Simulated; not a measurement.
Run this with the program, Python API and show what comes out.

Script `run_ecut.py`:
```python
"""Cutoff test for TiAu."""

import csv

import dft as az


def main() -> None:
    crystal = (
        az.Lattice.cubic(3.254)
        .space_group(221)
        .atom("Ti", (0.5, 0.5, 0.5))
        .atom("Au", (0.0, 0.0, 0.0))
    )

    calc = (
        crystal.calculation()
        .functional(az.Functional.PBE, dispersion="D4")
        .scf(max_iterations=60, algorithm="direct_min")
        .occupations(az.OccupationsMethod.FERMI_DIRAC, width=0.1)
        .kpoints(spacing=0.38)
    )

    rows = []
    for value in [250, 300, 350, 400]:
        rep = calc.basis(value).run(threads=1).report
        rows.append((value, rep["free_energy_ev"] / len(rep["lattice"]["sites"]), rep["n_iterations"], rep["n_pw"]))

    with open("ecut.csv", "w", newline="") as handle:
        writer = csv.writer(handle)
        writer.writerow(["cutoff (eV)", "F/atom (eV)", "iterations", "plane waves"])
        writer.writerows([round(v, 5) if isinstance(v, float) else v for v in row] for row in rows)

    # the last row is the reference
    for row in rows[:-1]:
        shift = 1000 * (row[1] - rows[-1][1])
        print(f"{row[0]}: {shift:+.2f} meV/atom" + ("  (within 2 meV)" if abs(shift) < 2 else ""))


if __name__ == "__main__":
    main()
```

```console
$ python run_ecut.py
DeckWarning: basis.ecutwfc = 250 eV is below the records' recommended 420 eV, and the density's cutoff is lower with it unless basis.ecutrho_ratio is high enough to keep the records' density cutoff: compare with a run at a higher cutoff
DeckWarning: basis.ecutwfc = 300 eV is below the records' recommended 420 eV, and the density's cutoff is lower with it unless basis.ecutrho_ratio is high enough to keep the records' density cutoff: compare with a run at a higher cutoff
DeckWarning: basis.ecutwfc = 350 eV is below the records' recommended 420 eV, and the density's cutoff is lower with it unless basis.ecutrho_ratio is high enough to keep the records' density cutoff: compare with a run at a higher cutoff
DeckWarning: basis.ecutwfc = 400 eV is below the records' recommended 420 eV, and the density's cutoff is lower with it unless basis.ecutrho_ratio is high enough to keep the records' density cutoff: compare with a run at a higher cutoff
250: +1102.88 meV/atom
300: +123.29 meV/atom
350: +6.57 meV/atom
```
(Warnings from the package without file and line.)

File `ecut.csv` afterwards:
```csv
cutoff (eV),F/atom (eV),iterations,plane waves
250,-7824.15854,6,305
300,-7825.13813,5,437
350,-7825.25486,4,485
400,-7825.26142,4,619
```

Caveats:
- The run is spin-unpolarised.
- Dispersion corrections can be off by several per cent in the lattices of metals, and by several GPa in the pressure at a fixed cell.
- For a metal this k-point mesh is coarse: on a finer one energies can move by several to tens of meV an atom and pressures by half a GPa or more, differences at one mesh by less.
- Spin-orbit coupling, which matters for elements this heavy, is left out.
- The structure is a deposited one; some such entries were measured under pressure or heat, so a shift against it needn't be the functional's error alone.
- Shifts are counted from the last row, which is itself no proven limit.
- Hardware and time: 8.2 s on 1 thread of Arm Neoverse V2, with other jobs on the host, peak memory 0.35 GiB.

(Lines on the test bed's own set-up are left out of the output.)
